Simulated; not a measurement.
Relaxed sheet of P:

```
P
1.0
     3.29619    0.00000    0.00000
     0.00000    4.43916    0.00000
     0.00000    0.00000   30.33671
P
4
Cartesian
  1.6481 4.0729 14.1068
  0.0000 2.5858 14.1068
  1.6481 0.3663 16.2299
  0.0000 1.8533 16.2299
```

All numbers below come from DFT PBE+D3(BJ), scalar-relativistic, plane waves, PAW. Settings: cutoff 420 eV, Γ-centred mesh 10×8×1 on the computed 4-atom cell, Gaussian smearing of 0.02 eV; no spin polarisation. The sheet is isolated along c (Coulomb cut-off).

Atoms relax at each strain; stress is positive in compression. Unstrained: gap 0.73 eV, thickness 2.123 Å.

(1) How does it respond to biaxial strain of -4, -2, +2, +4, +7 %?

Gaps are read on the k points sampled, so a band crossing between them can be missed.

## Answers

(1)
```tsv
strain (%)	ΔE (meV/cell)	σxx (N/m)	σyy (N/m)	gap	thickness (Å)
-4	144.5	6.23	2.46	0.21 eV	2.153
-2	34.2	2.84	1.11	0.48 eV	2.139
+2	31.1	-2.37	-0.86	0.94 eV	2.107
+4	117.3	-4.29	-1.52	1.14 eV	2.090
+7	330.6	-6.45	-2.27	0.88 eV	2.062
```

Wall time of the runs with 4 atoms in the input, where recorded: PBE+D3(BJ) relaxation (5 runs), 58 to 73 s each; PBE+D3(BJ) cell relaxation (2 runs), 76 s to 1.7 min each. They ran on one thread of various Intel Xeon processors. This isn't a like-for-like benchmark. The hosts were shared, so the times are rough. The program was a development build.
